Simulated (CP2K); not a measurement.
Crystal: ZrO2.

```xyz
6
Lattice="4.8677 0.0000 0.0000 0.0000 4.8677 0.0000 0.0000 0.0000 3.2588" Properties=species:S:1:pos:R:3 pbc="T T T"
Zr    2.4339    2.4339    1.6294
Zr    0.0000    0.0000    0.0000
O     1.4876    3.3801    0.0000
O     3.9214    3.9214    1.6294
O     0.9463    0.9463    1.6294
O     3.3801    1.4876    0.0000
```

Measurements of this composition are mostly on another form, of space group No. 14.

Program: CP2K 2026.2. Alike in all runs: potentials or basis POTENTIAL_UZH Zr GTH-PBE-q12, O GTH-PBE-q6; DZVP-MOLOPT-PBE-GTH basis; no spin polarisation; cell as given; k mesh 6 × 6 × 8; smearing fermi-dirac 0.05 eV.

Question: Order these runs on this cell by their band gap on the k mesh, lowest first.
A. level LDA; points a segment of the path (NPOINTS) 10; bands added on the path 4
B. level r2SCAN; points a segment of the path (NPOINTS) 10; bands added on the path 4
C. level HLE16

Answer: A (3.45 eV), C (3.75 eV), B (4.07 eV).

Caveats: the basis of atomic orbitals isn't converged, which shifts pressures, moduli and gaps; the potentials were made for a functional far from this one (some runs).

A k mesh can miss the band edges.

Runs at the PBE level aren't shown here.

Wall time of the runs with 6 atoms in the input: LDA band structure, 76 s; HLE16 single point, 97 s; r2SCAN band structure, 3.4 min. They ran on one thread of Arm Neoverse V1. Launch command of the longest: `OMP_NUM_THREADS=1 cp2k.psmp -i zro2_bands.inp -o zro2_bands.out`. Each time covers all that its run computed. The hosts were shared, so the times are rough.
